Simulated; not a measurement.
## Zn interstitial in EuZn2Sb2, calculated

All numbers are calculated (PBE, collinear spin, no spin-orbit coupling; PAW set soft_2, 420 eV, k-mesh 3×3×3), not measured.

The relaxed host crystal (no gap at this level of theory):

```
Eu Sb Zn
1.0
     4.55473    0.00000    0.00000
    -2.27736    3.94451    0.00000
     0.00000    0.00000    7.46105
Eu Sb Zn
1 2 2
Direct
  0.00000 0.00000 0.00000
  0.66667 0.33333 0.73627
  0.33333 0.66667 0.26373
  0.66667 0.33333 0.35999
  0.33333 0.66667 0.64001
```

Supercell of 20 atoms, rows of the matrix [[0,0,1],[0,2,0],[-2,-2,0]] times the cell vectors; Zn interstitial at (0.000, 0.000, 0.500) in fractions of the cell above. Atoms are relaxed at the host's cell, from a start shaken by 0.05 Å near the defect.

**Question.** How does the lattice relax around the defect?

**Answer.** Distances from the added Zn (Å), by shell of the perfect crystal:

| shell | perfect crystal | relaxed, charge 0 |
| --- | --- | --- |
| 6 Zn | 2.83 | 2.89 |
| 6 Sb | 3.17 | 3.17 (3.16 to 3.18) |

```csv
charge,moment of the cell (μB),gap of the cell on the mesh (eV)
0,28.04,0.00
```

At charge 0 the unpaired electrons sit on atoms with moments (μB): 4 Eu of 6.84.

Formation energy of the neutral defect: 0.89 eV, taking atoms from and to the elements' standard states (no corrections for gases), so it belongs to those chemical potentials alone.

Caveats: 4f shell without a U, which puts 4f levels too near the Fermi level; open f or d shells may hold a state above the lowest; small supercell, so energies and levels can be off by tenths of an eV; one random start near the defect, so other minima are possible.

Wall-clock times, where recorded: PBE cell relaxation (5 atoms), 9.8 s; PBE single point (20 atoms), 11 s; PBE relaxation (21 atoms), 99 s. They ran on 8 threads of AMD EPYC 9R45 (Zen 5). Launch command: `dft run input.yaml --threads 8 --pin off --max-ram 14336MiB --backend cpu --events-out ev --progress --plain --runs-dir out`. Each time covers all that its run computed. The machines were shared, and the program was a development build.
